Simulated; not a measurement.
Crystal: HgS.

```xyz
2
Lattice="0.0000 2.7908 2.7908 2.7908 0.0000 2.7908 2.7908 2.7908 0.0000" Properties=species:S:1:pos:R:3 pbc="T T T"
Hg    0.0000    0.0000    0.0000
S     2.7908    2.7908    2.7908
```

Measurements of this composition are mostly on another form, of space group No. 152.

```yaml
Program: an electronic-structure code
Task: relaxation of cell and atoms
Functional: PBE
Dispersion: D3(BJ)
Potentials_or_basis: built-in PAW
Cutoff: "420 eV (not typed: the program's choice for these potentials)"
k_mesh: 8 × 8 × 8
Occupations: fermi-dirac, width 0.05 eV
Spin: no spin polarisation
```

At the start: volume 21.74 Å³/atom.

**Question.** How do energy, volume and symmetry change on relaxing?

**Answer.** It ends after 5 steps and the volume is 20.65 Å³/atom (-5.0 %); space group Fm-3m (No. 225, to 0.05 Å).

Step by step:
| step | energy change (eV) | largest force (eV/Å) | volume (Å³) |
| --- | --- | --- | --- |
| 1 | 0.0000 | 0.0000 | 43.47 |
| 2 | -0.0134 | 0.0000 | 39.90 |
| 3 | -0.0250 | 0.0000 | 41.45 |
| 4 | -0.0252 | 0.0000 | 41.30 |
| 5 | -0.0246 | 0.0000 | 41.30 |

Final structure:
```cif
data_structure
_symmetry_space_group_name_H-M 'P 1'
_symmetry_Int_Tables_number 1
_cell_length_a 3.8800
_cell_length_b 3.8800
_cell_length_c 3.8800
_cell_angle_alpha 60.000
_cell_angle_beta 60.000
_cell_angle_gamma 60.000
_cell_volume 41.30
loop_
_atom_site_label
_atom_site_type_symbol
_atom_site_fract_x
_atom_site_fract_y
_atom_site_fract_z
_atom_site_occupancy
Hg1 Hg 0.00000 0.00000 0.00000 1
S1 S 0.50000 0.50000 0.50000 1
```

Caveat: the plane-wave basis is chosen anew once the cell has moved, so the energies of steps on either side of that aren't comparable; pairwise dispersion overbinds metals, which lowers pressure and volume.

Timing: the PBE+D3(BJ) cell relaxation behind this (2 atoms in its input) took 2.8 s of wall time on 2 threads of Arm Neoverse V2, with a peak memory of 0.31 GiB. The command was `dft run input.yaml --threads 2 --pin off --max-ram 5632MiB --backend cpu --events-out ev --progress --plain --runs-dir out`. The host was shared, so the time is rough. The program was a development build.
